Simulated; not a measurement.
An input (plane waves, PAW) for W2C that has something wrong with it:

```yaml
crystal:
  lattice:
    - [4.7081906986, 0.0, 0.0]
    - [0.0, 5.2871643617, 0.0]
    - [0.0, 0.0, 3.0360558903]
  atoms:
    - { symbol: C, position: [0.0, 0.0, 0.0] }
    - { symbol: C, position: [0.5, 0.5, 0.5] }
    - { symbol: W, position: [0.2590820782, 0.1571714298, 0.5] }
    - { symbol: W, position: [0.7590820782, 0.3428285702, 0.0] }
    - { symbol: W, position: [0.2409179218, 0.6571714298, 0.0] }
    - { symbol: W, position: [0.7409179218, 0.8428285702, 0.5] }
basis:
  ecutwfc: 420
  ecutrho_ratio: 4
kpoints:
  mp-grid: { grid: [6, 6, 10] }
hamiltonian:
  xc: pbe
scf:
  occupations: { method: gaussian, width: 0.05 }
  max_iter: 100
output:
  forces: true
  stress: true
```

Launched as:
```sh
dft run input.yaml --threads 4 --pin off --max-ram 7168MiB --backend cpu --events-out ev --progress --plain --runs-dir out
```

Question: What is wrong with it?

Answer: A misspelt key. Against the sound input: kpoints.mp_grid: "mp_grid" → "mp-grid" (the cap on iterations is only a precaution).

What the program printed:

```
Error: YAML parse error: error: line 17 column 3: unknown field `mp-grid`, expected one of mp_grid, list, band_path, initial_grid, further_shifts
  --> <input>:17:3
   |
```

The input was refused before any iteration. Run time: 0.02 s on 4 threads of Arm Neoverse V2, on a shared host, peak memory 0.021 GiB. The run before the change (PBE, 420 eV, 6×6×10 mesh) gave:

| run | P (GPa) | gap on the mesh (eV) | cell moment (μB) | largest force component (eV/Å) |
| --- | --- | --- | --- | --- |
| sound | 0.0 | metal | – | 0.000 |

The chain of runs began from a structure of the Materials Project database, expanded in volume; all values here are this work's own. Such entries can be computed or ordered models and not known phases.
